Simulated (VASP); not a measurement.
# AlP: single point with PBEsol

**The experiment to reproduce.**

A printed reference work, data compilation reports, for a bulk crystal of AlP at 4.2 K: band gap 2.505 eV (indirect).

The system is AlP.

```
CELL_PARAMETERS angstrom
0.00000 2.72550 2.72550
2.72550 0.00000 2.72550
2.72550 2.72550 0.00000
ATOMIC_POSITIONS crystal
P 0.75000 0.75000 0.75000
Al 0.00000 0.00000 0.00000
```

* Program: VASP 6.6.1
* Task: single point
* Functional: PBEsol
* Potentials or basis: VASP PAW PBE potentials, release 64 (P, Al)
* Cutoff: 500 eV
* k mesh: 6 × 6 × 6
* Occupations: fermi-dirac, width 0.05 eV
* Spin: no spin polarisation
* Dipole correction: no
* Further INCAR settings: ALGO = Normal; EDIFF = 1e-06; NBANDS = 11

```yaml
Pressure: 1.0 GPa
Band_gap_on_the_k_mesh: 1.42 eV, indirect (least direct gap 3.24 eV)
```

Levels at points of the mesh, in eV from the valence-band top:
| k point | band 1 | band 2 | band 3 | band 4 | band 5 | band 6 | band 7 | band 8 |
| --- | --- | --- | --- | --- | --- | --- | --- | --- |
| (0.00, 0.00, 0.00) | -11.56 | 0.00 | 0.00 | 0.00 | 3.24 | 4.52 | 4.52 | 4.52 |
| (0.50, 0.00, 0.00) | -9.85 | -5.61 | -0.77 | -0.77 | 2.75 | 4.75 | 4.75 | 8.09 |
| (0.50, 0.50, 0.00) | -9.17 | -5.36 | -2.14 | -2.14 | 1.42 | 2.36 | 11.03 | 11.03 |

Wall time 9.4 s on 1 thread of Intel Xeon 8259CL, with other jobs on the host, peak memory 0.15 GiB.

Against the measured gap of AlP, 2.505 eV (indirect; 4.2 K; a printed reference work, data compilation), the calculated 1.42 eV is off by -1.08 eV. The value is that of PBEsol on a finite k mesh, which can miss the band edges, without temperature or zero-point motion. Semilocal functionals fall short of measured gaps as a rule.

Caveat: the PAW data sets were made with another functional, which shifts forces and pressure a little.
